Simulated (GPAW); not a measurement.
Wanted: an ASE script for a GPAW 26.7.0 run.

```yaml
Task: relaxation of cell and atoms
Functional: PBEsol
Potentials_or_basis: PAW data sets generated in the run's folder for this functional
Cutoff: 600 eV
Basis: pw
k_mesh: 7 × 7 × 7
Occupations: fermi-dirac, width 0.05 eV
Spin: no spin polarisation
Maxiter: 150
Optimizer: BFGS
Fmax: 0.02 eV/Å
Max_steps: 60
Convergence: density=1e-05 forces=0.0001
```

Crystal: TiPt3.

```
Pt Ti
1.0
     3.89700    0.00000    0.00000
     0.00000    3.89700    0.00000
     0.00000    0.00000    3.89700
Pt Ti
3 1
Cartesian
  1.9485 1.9485 0.0000
  1.9485 0.0000 1.9485
  0.0000 1.9485 1.9485
  0.0000 0.0000 0.0000
```

These files were run (other wordings do the same):

run.py

```python
from ase import Atoms
from ase.filters import FrechetCellFilter
from ase.io import write
from ase.optimize import BFGS
from gpaw import GPAW, PW, setup_paths

setup_paths.insert(0, '.')

atoms = Atoms(['Pt', 'Pt', 'Pt', 'Ti'],
              cell=[[3.897, 0.0, 0.0],
                    [0.0, 3.897, 0.0],
                    [0.0, 0.0, 3.897]],
              scaled_positions=[[0.5, 0.5, 0.0],
                                [0.5, 0.0, 0.5],
                                [0.0, 0.5, 0.5],
                                [0.0, 0.0, 0.0]],
              pbc=True)

calc = GPAW(mode=PW(600),
            xc='PBEsol',
            kpts={'size': (7, 7, 7), 'gamma': True},
            occupations={'name': 'fermi-dirac', 'width': 0.05},
            nbands=52,
            convergence={'density': 1e-05, 'forces': 0.0001},
            maxiter=150,
            txt='gpaw.txt')
atoms.calc = calc
opt = BFGS(FrechetCellFilter(atoms), trajectory='relax.traj', logfile='-')
done = opt.run(fmax=0.02, steps=60)
calc.write('gs.gpw')
write('result.traj', atoms)
print('Converged:', done)
print('Cell:', atoms.cell.cellpar().round(4))
print('Volume:', round(atoms.get_volume(), 4))
print(atoms.get_scaled_positions().round(5))
```

Potentials or basis: PAW data sets generated in the run's folder for this functional, pw.

Command:

```bash
$ gpaw-setup -f PBEsol Pt Ti
$ OMP_NUM_THREADS=1 python run.py
```

Results of the run:

```yaml
Relaxed_volume: 14.82 Å³/atom
Relaxed_cell: a = 3.899 Å, b = 3.899 Å, c = 3.899 Å, α = 90.00°, β = 90.00°, γ = 90.00°
Space_group_after_relaxing_to_0.05_Å: Pm-3m (No. 221)
Energy_gained_by_relaxing: 0.1 meV/atom
Ionic_steps: 3
Pressure_after_relaxing: 0.0 GPa
Band_gap_on_the_k_mesh: none (metal or under the smearing width)
```

Caveat: the real-space grid changes only in steps as the cell moves.

Wall time 2.2 min on 1 thread of AMD EPYC 7R43 64-Core Processor (Zen 3), on a shared host, peak memory 0.24 GiB.
